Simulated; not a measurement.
# Structures of FeNi₃: which is lowest?

Plane-wave DFT with scalar-relativistic PAW potentials, cutoff 420 eV, Γ-centred meshes chosen by cell and gap, Gaussian smearing with energies taken to zero width. Every cell was relaxed (cell and atoms) in a run of its own, within the symmetry of its start. Functional: PBE.

Relaxed structures (starts from databases or built by putting these elements on another compound's sites):
A. Pm-3n, 8 atoms in the computed cell, a = 4.496 Å; sites (symmetry × multiplicity) Fe m-3. × 2, Ni -4m.2 × 6; start: built
B. Pm-3m, 4 atoms in the computed cell, a = 3.544 Å; sites (symmetry × multiplicity) Fe m-3m × 1, Ni 4/mm.m × 3; start: database
C. Fm-3m, 4 atoms in the computed cell, a = 5.641 Å; sites (symmetry × multiplicity) Fe m-3m × 4, Ni -43m × 8 + m-3m × 4; start: built

Question: Rank them by energy. Could pressure change the order?

Answer:
```csv
structure,group,E − E(lowest) (meV/atom),V (Å³/atom),gap on mesh (eV)
B,Pm-3m,0.0,11.13,0.00
C,Fm-3m,114,11.22,0.00
A,Pm-3n,146,11.36,0.00
```

B is lowest, 114 meV/atom under C. The lowest is also the densest of these, so pressure wouldn't bring one of the others in at first order. Other structures may lie lower than all of these, and vibrations aren't counted.

Only parallel moments were tried here. Magnetic cells started from one order each; another order can shift an energy by tens of meV per atom.

Cost: 3 timed runs behind this (PBE cell relaxation; inputs of 4 to 8 atoms) took 74 s to 2.1 min of wall time each, on one thread of Arm Neoverse V1 or Intel Xeon 6975P-C (Granite Rapids). Launch command: `dft run input.yaml --threads 1 --pin off --max-ram 2560MiB --backend cpu --events-out ev --progress --plain --runs-dir out`. The hosts were shared, and the program was a development build.
